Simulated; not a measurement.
Geometry optimisation: input, command and trajectory.

```yaml
crystal:
  lattice:
    - [1.5428423126, -4.7329309448, 0.0]
    - [1.5428423126, 4.7329309448, 0.0]
    - [0.0, 0.0, 3.8937343053]
  atoms:
    - { symbol: Zr, position: [0.6408774315, 0.3591225685, 0.25] }
    - { symbol: Zr, position: [0.3591225685, 0.6408774315, 0.75] }
    - { symbol: Ni, position: [0.9166286274, 0.0833713726, 0.25] }
    - { symbol: Ni, position: [0.0833713726, 0.9166286274, 0.75] }
basis:
  ecutwfc: 420
kpoints:
  mp_grid: { grid: [14, 14, 10] }
hamiltonian:
  xc: pbesol
scf:
  occupations: { method: gaussian, width: 0.1 }
output:
  forces: true
  stress: true
  eigenvalues: true
  write_density: true
  write_potential: true
  elf: true
  volumetric_format: npy
relax:
  adjacent_minimum: "off"
  f_tol: 0.01
  max_steps: 30
  cell: { stress_tol: 0.1, fix: [volume] }
```

```bash
dft run input.yaml --threads 1 --pin off --max-ram 2560MiB --backend cpu --events-out ev --progress --plain --runs-dir out
```

These are results of an electronic-structure code, DFT PBEsol, scalar-relativistic, plane waves, PAW, not measurements.

The volume is held at 0.88 times that of the relaxed cell.

Of 5 frames 4 are shown, positions in Å and forces in eV/Å; the SCF threshold varies from step to step. Steps run on the plane waves of an earlier cell, with a Pulay correction in the pressure. The basis is chosen afresh for the last frame, the zero of the energies, and at times for earlier ones too; energy and pressure can step there, also at an unchanged geometry. Where two frames share a geometry here, they differ by under 2 meV/atom and 0.3 GPa.

```xyz
4
Lattice="1.5428 -4.7329 0.0000 1.5428 4.7329 0.0000 0.0000 0.0000 3.8937" Properties=species:S:1:pos:R:3:forces:R:3 pbc="T T T" step=1 free_energy_over_end_meV_per_atom=0.59 pressure_GPa=25.01
Zr    1.5428   -1.3335    0.9734    0.0000   -0.1257    0.0000
Zr    1.5428    1.3335    2.9203    0.0000    0.1257    0.0000
Ni    1.5428   -3.9437    0.9734    0.0000    0.0265    0.0000
Ni    1.5428    3.9437    2.9203    0.0000   -0.0265    0.0000
4
Lattice="1.5346 -4.7426 0.0000 1.5346 4.7426 0.0000 0.0000 0.0000 3.9067" Properties=species:S:1:pos:R:3:forces:R:3 pbc="T T T" step=2 free_energy_over_end_meV_per_atom=0.26 pressure_GPa=24.56
Zr    1.5346   -1.3511    0.9767    0.0000    0.0999    0.0000
Zr    1.5346    1.3511    2.9300    0.0000   -0.0999    0.0000
Ni    1.5346   -3.9554    0.9767    0.0000   -0.0061    0.0000
Ni    1.5346    3.9554    2.9300    0.0000    0.0061    0.0000
4
Lattice="1.5337 -4.7397 0.0000 1.5337 4.7397 0.0000 0.0000 0.0000 3.9114" Properties=species:S:1:pos:R:3:forces:R:3 pbc="T T T" step=3 free_energy_over_end_meV_per_atom=0.06 pressure_GPa=24.64
Zr    1.5337   -1.3450    0.9779    0.0000    0.0175    0.0000
Zr    1.5337    1.3450    2.9336    0.0000   -0.0175    0.0000
Ni    1.5337   -3.9508    0.9779    0.0000   -0.0072    0.0000
Ni    1.5337    3.9508    2.9336    0.0000    0.0072    0.0000
4
Lattice="1.5310 -4.7355 0.0000 1.5310 4.7355 0.0000 0.0000 0.0000 3.9216" Properties=species:S:1:pos:R:3:forces:R:3 pbc="T T T" step=5 free_energy_over_end_meV_per_atom=0.00 pressure_GPa=24.58
Zr    1.5310   -1.3435    0.9804    0.0000    0.0008    0.0000
Zr    1.5310    1.3435    2.9412    0.0000   -0.0008    0.0000
Ni    1.5310   -3.9477    0.9804    0.0000   -0.0028    0.0000
Ni    1.5310    3.9477    2.9412    0.0000    0.0028    0.0000
```

Time: 3.9 min on 1 thread of Arm Neoverse V1, on a shared host, peak memory 0.78 GiB.

Spin polarisation was left out, and a magnetic state may lie lower.